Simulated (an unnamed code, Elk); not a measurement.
# What spin–orbit coupling does to the bands of ZrH

```yaml
crystal:
  lattice:
    - [3.24279, 0.00000, 0.00000]
    - [0.00000, 3.24279, 0.00000]
    - [0.00000, 0.00000, 4.94800]
  atoms:
    - { symbol: Zr, position: [0.00000, 0.50000, 0.00000] }
    - { symbol: Zr, position: [0.50000, 0.00000, 0.50000] }
    - { symbol: H, position: [0.00000, 0.00000, 0.75000] }
    - { symbol: H, position: [0.00000, 0.00000, 0.25000] }
```

Atoms are numbered in the order listed.

The cell is COD entry 1540981, as deposited and not checked against the literature; nothing was relaxed.

All numbers are computed: DFT, PBE, all-electron APW+lo, Dirac cores, scalar-relativistic bands (Elk 11.2.3 with local patches); DFT, PBE, all-electron APW+lo, Dirac cores, scalar-relativistic bands with second-variational spin-orbit coupling (Elk 11.2.3 with local patches).

Settings: a Γ-centred 7×7×5 k mesh, Fermi–Dirac smearing of 0.0272 eV, R·Kmax = 8 on the mean sphere radius, lmax = 10, no spin polarisation; the unnamed code's LAPW agrees with Elk's plain run of this crystal in finding no gap (where the two part, Elk's levels and gaps are left out).

Levels between -8 and 5 eV, each run counted from its own valence-band top where it has a gap, else its Fermi level. Scalar levels are listed once for both spins; with the coupling every spinor state is counted. Levels near the edges of the range can cross them.

Q: At Γ (0.000, 0.000, 0.000) the scalar-relativistic levels are -3.63, -3.06, -2.95, 0.00, 0.62 (×2), 2.23, 3.29, 4.48, 4.66 (×2). What are they with spin–orbit coupling?

A: -3.62 (×2), -3.06 (×2), -2.95 (×2), 0.00 (×2), 0.59 (×2), 0.65 (×2), 2.23 (×2), 3.29 (×2), 4.47 (×2), 4.62 (×2), 4.71 (×2).

Q: At M (0.500, 0.500, 0.000) the scalar-relativistic levels are -6.78, -4.06, -2.96 (×2), -1.94, 2.78, 3.95, 4.28 (×2), 4.53. What are they with spin–orbit coupling?

A: -6.78 (×2), -4.05 (×2), -2.96 (×4), -1.94 (×2), 2.78 (×2), 3.94 (×2), 4.27 (×2), 4.28 (×2), 4.53 (×2).

Q: At X (0.000, 0.500, 0.000) the scalar-relativistic levels are -6.51, -5.53, -2.01, -0.80, -0.64, -0.30, 1.62, 1.86, 2.21, 2.89. What are they with spin–orbit coupling?

A: -6.51 (×2), -5.53 (×2), -2.00 (×2), -0.80 (×2), -0.63 (×2), -0.30 (×2), 1.62 (×2), 1.86 (×2), 2.22 (×2), 2.89 (×2).

Wall times with 4 atoms in the input: unnamed code, 50 s on one thread of Arm Neoverse V1. Each time covers all that its run computed. Some hosts were shared with other jobs. The unnamed code was a development build.
